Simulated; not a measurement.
Crystal: W.

```
W
1.0
    -1.58234    1.58234    1.58234
     1.58234   -1.58234    1.58234
     1.58234    1.58234   -1.58234
W
1
Cartesian
  0.0000 0.0000 0.0000
```

Base run:

* Program: an electronic-structure code
* Functional: RPBE
* Potentials or basis: all-electron LAPW, scalar-relativistic
* Cutoff: 286 eV (chosen from the basis error)
* Basis error allowed: 0.001 eV/atom
* k mesh: 12 × 12 × 12
* Occupations: fermi-dirac, width 0.05 eV
* Spin: no spin polarisation

Its results: pressure 9.8 GPa.

Q: The run is repeated on the same cell with these changes: functional from RPBE to r2SCAN. What comes out?

A: Pressure 1.6 GPa.

Wall time of the runs: RPBE band structure, 19 s; r2SCAN band structure, 19 s. They ran on one thread of Arm Neoverse N1. Each time covers all that its run computed. The hosts were shared, and the program was a development build.
